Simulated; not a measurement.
## AgAu under changes of volume

One of the cells (17.522 Å³/atom); the others are scaled copies at fixed shape and fractional positions:

```
CELL_PARAMETERS angstrom
2.93517 0.00000 0.00000
-1.46758 2.54193 0.00000
0.00000 0.00000 4.69691
ATOMIC_POSITIONS crystal
Au 0.66667 0.33333 0.00000
Ag 0.00000 0.00000 0.50000
```

The cell comes from a database or a generator and needn't be the stable form of this composition.

| Quantity | Value |
| --- | --- |
| Program | unnamed code |
| Functional | r2SCAN |
| Potentials or basis | built-in PAW |
| Cutoff | 500 eV (not typed: the program's choice for these potentials) |
| k mesh | 10 × 10 × 6 |
| Occupations | fermi-dirac, width 0.05 eV |
| Spin | no spin polarisation |

```tsv
volume (Å³/atom)	energy over the lowest point (meV/atom)	pressure (GPa)
16.470	25.52	8.7
16.821	?	?
17.171	2.08	2.3
17.522	0.00	-0.3
17.872	3.30	-2.6
18.223	11.28	-4.6
18.573	23.30	-6.4
```

Q: What does the run at 16.821 Å³/atom give?

A: Energy over the lowest point 10.30 meV/atom; pressure 5.3 GPa.

Worked out: A Birch-Murnaghan fit of order 3 (a polynomial in V^(-2/3)) to the other rows has its minimum at 17.47 Å³/atom with B0 = V·E''(V) = 124 GPa and B' = 5.8 at fixed shape and positions, which overstates the stiffness. It gives 10.27 meV/atom at 16.821 Å³/atom, against the run's 10.30, and -dE/dV = 5.3 GPa, against 5.3.

Energies are extrapolated to zero smearing.

Caveats: the PAW data sets come from PBE, with cores solved anew for the run's functional, which leaves a small shift of forces and pressure.

Run times: 7 timed runs behind this (r2SCAN single point; inputs of 2 atoms) took 5.5 to 9.5 s of wall time each (median 7.8 s), on one thread of Intel Xeon at 2.3 GHz. Launch command: `dft run input.yaml --threads 1 --pin off --max-ram 3584MiB --backend cpu --events-out ev --progress --plain --runs-dir out`. The hosts were shared, and the program was a development build.
